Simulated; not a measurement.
## Settings compared: Cu2SnHgS4

The input file (plane waves):

```yaml
crystal:
  lattice:
    - [0.0, 5.575879, 0.0]
    - [5.575879, 0.0, 0.0]
    - [2.787939, 2.787939, -5.426184]
  atoms:
    - { symbol: Hg, position: [0.0, 0.0, 0.0] }
    - { symbol: Sn, position: [0.5, 0.5, 0.0] }
    - { symbol: Cu, position: [0.25, 0.75, 0.5] }
    - { symbol: Cu, position: [0.75, 0.25, 0.5] }
    - { symbol: S, position: [0.60342, 0.60342, 0.27356] }
    - { symbol: S, position: [0.39658, 0.87698, 0.72644] }
    - { symbol: S, position: [0.12302, 0.12302, 0.27356] }
    - { symbol: S, position: [0.87698, 0.39658, 0.72644] }
  symmetry: { tolerance: 0.0003 }
kpoints:
  mp_grid: { grid: [4, 4, 4], shift: [0, 0, 0] }
magnetization:
  spin_polarized: false
scf:
  occupations: { method: fermi_dirac }
hamiltonian:
  pseudopotentials: { kind: paw }
  xc: pbe
basis:
  ecutwfc: 420
output:
  forces: true
  stress: true
  eigenvalues: true
  write_density: true
  write_potential: true
  elf: true
  volumetric_format: npy
```

Run with:

```bash
dft run input.yaml --threads 1 --pin off --max-ram 2560MiB --backend cpu --events-out ev --progress --plain --runs-dir out
```

Origin of the cell: a database entry, scaled a little.

The smearing width isn't typed, so it takes its default of 0.1 eV.

Output of this run (shortened):

```
Pseudopotentials: kind: paw
Pseudopotential: Hg, paw, valence charge 20, recommended cutoff 420 eV (normal), Hg.paw
Pseudopotential: Sn, paw, valence charge 14, recommended cutoff 420 eV (normal), Sn.paw
Pseudopotential: Cu, paw, valence charge 19, recommended cutoff 420 eV (normal), Cu.paw
Pseudopotential: S, paw, valence charge 6, recommended cutoff 420 eV (normal), S.paw
Functional definition: PBE
  exchange = pbe_x(kappa = kappa, mu = beta*pi^2/3)
  correlation = pbe_c(beta = beta)
Crystal: 8 atoms, lattice volume = 168.702 Å³
Basis set: ecut = 420 eV, 3315 PW (Γ), exchange–correlation on 80×80×90 points (8 copies of the dense FFT grid, shifted against one another)
Bands: 58, of which v1, the nominal top of the filled ones, is band 48 counted from 1 (47 counted from 0)
Symmetry: 8 space group operations
[… 10 lines left out …]
Initial density: superposition of atomic densities (neutral atoms: chi_scale 0, normalization atom), corrected by the library's trained network
Functional: x = pbe(κ = 0.804, μ = 0.219515), c = pbe(β = 0.066725)
SCF iter   1: F=—  HF=-36698.509431 eV  Δρ=1.17e-3  dr2=1.80e-3  defer=4
SCF iter   2: F=—  HF=-36698.510662 eV  Δρ=1.44e-3  dr2=1.98e-3  defer=4
SCF iter   3: F=—  HF=-36698.510345 eV  Δρ=2.66e-4  dr2=1.05e-4  defer=5
SCF iter   4: F=—  HF=-36698.510526 eV  Δρ=9.49e-5  dr2=1.49e-5  defer=5
SCF iter   5: F=—  HF=-36698.510521 eV  Δρ=4.59e-5  dr2=3.57e-6  defer=5
SCF iter   6: F=—  HF=-36698.510523 eV  Δρ=1.09e-5  dr2=2.65e-7  defer=5
SCF iter   7: F=—  HF=-36698.510523 eV  Δρ=1.07e-5  dr2=1.44e-7
SCF iter   8: F=-36698.510523 eV  HF=-36698.510523 eV  Δρ=1.04e-6  dr2=2.28e-9
SCF 1 converged in 8 iterations: F = -36698.510523 eV  dr2 = 2.28e-9
SCF converged after 8 iterations
Free energy (F): -36698.510523 eV
Harris-Foulkes:  -36698.510523 eV  (|F-HF|=5.31e-10)
Internal energy: -36698.496591 eV  (E = F + TS)
E sigma→0 (E₀):  -36698.503557 eV
Entropy (-TS):   -0.013932 eV (-1.742 meV/atom)
Fermi energy:    8.953162 eV
--- Per-component energies (eV) ---
  E_band       = -1576.643399
  E_kinetic    = 1819.935908
  E_local      = -16165.198146  (includes V_loc(G=0)·N_el)
  E_nonlocal   = 951.585001
  E_hartree    = 7251.222206
  E_xc         = -1167.462580
  E_vxc        = -935.605263  (∫ρ·V_xc dr)
  E_paw        = -19824.983154  (= ΣΔE_a)
  E_vpaw       = -1749.807808  (= ΣTr[D̂ρ^β])
  E_aug_tail   = 0.001471  (compensation charges beyond the density's cutoff)
  E_ewald      = -9563.597297
  E_smearing   = -0.013932  (= −TS)
  Σ components = -36698.510523   (vs F -36698.510523, Δ=0.00e0)
--- Forces (eV/Å), atoms counted from 1 ---
  atom   1  Hg    -0.000000    -0.000000     0.000000
  atom   2  Sn    -0.000000    -0.000000    -0.000000
  atom   3  Cu    -0.000000    -0.000000     0.000000
  atom   4  Cu    -0.000000    -0.000000     0.000000
  atom   5  S      0.127777     0.127777    -0.662607
  atom   6  S      0.127777    -0.127777     0.662607
  atom   7  S     -0.127777    -0.127777    -0.662607
  atom   8  S     -0.127777     0.127777     0.662607
  max |Σ_I F_I| component: 2.78e-17 eV/Å
--- Stress (GPa, compression-positive) ---
        3.312838       0.000000       0.000000
        0.000000       3.312838       0.000000
        0.000000       0.000000       4.048982
  P = ⅓ Tr σ = 3.5582 GPa (35.582 kbar)
```

The same input was run again with these changes:

1. `scf.mixing.preconditioner` default → kerker; `scf.n_extra_bands` default → 8
2. `scf.mixing.preconditioner` default → kerker_dos; `hamiltonian.hubbard` default → { sites: [{ species: Cu, l: d, u_eff: 5.0 }], double_counting: fll }
3. `scf.occupations.method` fermi_dirac → tetrahedron_uncorrected; `scf.algorithm` default → direct_min
4. `scf.eigensolver.kind` default → davidson; `scf.initial_density.chi_scale` default → 0.3

```csv
run,end,SCF iterations,P (GPa),max force component (eV/Å),gap on mesh (eV),moment (μB),ΔE(σ→0) (meV/atom)
base,converged,8,3.56,0.663,–,–,0
1,converged,8,3.56,0.663,–,–,0.00
2,converged,9,4.01,0.317,–,–,–
3,input refused,0,–,–,–,–,–
4,converged,12,3.56,0.663,–,–,0.00
```

Energies are compared only where functional, datasets, charge and starting cell are the same.

Caveats of the base run: no moments, though an odd count or open d shells may carry them; no spin-orbit coupling, though heavy elements are present; the k mesh is coarse if the cell is a metal.

The base run took 14 s of wall time on 1 CPU thread(s) of a shared host, from the program's own first density.
